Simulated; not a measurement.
## Sensitivity of the gradients in TeO2 to the input

Cell: an entry of the Crystallography Open Database (COD).

Space group P4_12_12 (No. 92); a = 4.7960, c = 7.6260 Å.

| site | Wyckoff | site symmetry | x | y | z |
| --- | --- | --- | --- | --- | --- |
| Te | 4a | ..2 | 0.0200 | 0.0200 | 0.0000 |
| O | 8b | 1 | 0.1420 | 0.2680 | 0.1820 |

One atom of each set is listed.

Reference run. All values are calculated (DFT, PBE, plane waves and PAW, scalar-relativistic, 420 eV cutoff, Γ-centred 5×5×3 k-points, Fermi–Dirac smearing 0.02 eV), not measured.

(1) The input is changed as follows: `hamiltonian.xc`: pbe → rpbe; `basis.ecutwfc`: not typed → 700 eV. What happens to V_zz (10²¹ V/m²) and η?

## Answers

(1) 

```json
{"site": "Te", "V_zz reference": "-43.2", "η reference": "0.22", "V_zz changed": "-44.1", "η changed": "0.22"}
{"site": "O", "V_zz reference": "12.91", "η reference": "0.42", "V_zz changed": "13.13", "η changed": "0.42"}
```

The largest change of V_zz is on Te, from -43.2 to -44.1. In per cent, |V_zz| changes by +2 on Te, +2 on O (all sites that start above 0.5). Its pressure is 7 GPa, against 4 GPa in the reference run. SCF iterations: 7 and 7.

On the reference run: At this cell the principal stresses reach 5 GPa in size with PBE, which can matter for small gradients. The largest force is 0.7 eV/Å, so the atoms aren't at the calculated equilibrium and relaxing them would move these values. Without spin–orbit coupling the gradients at and beside Te can be off by some per cent, at some sites by more.

Of two timed runs behind this (inputs of 12 atoms), the shorter took 18 s of wall time and the longer 33 s, on one thread of Arm Neoverse V2. Launch command: `dft run input.yaml --threads 1 --pin off --max-ram 2560MiB --backend cpu --events-out ev --progress --plain --runs-dir out`. The hosts were shared with other jobs. The program was a development build.
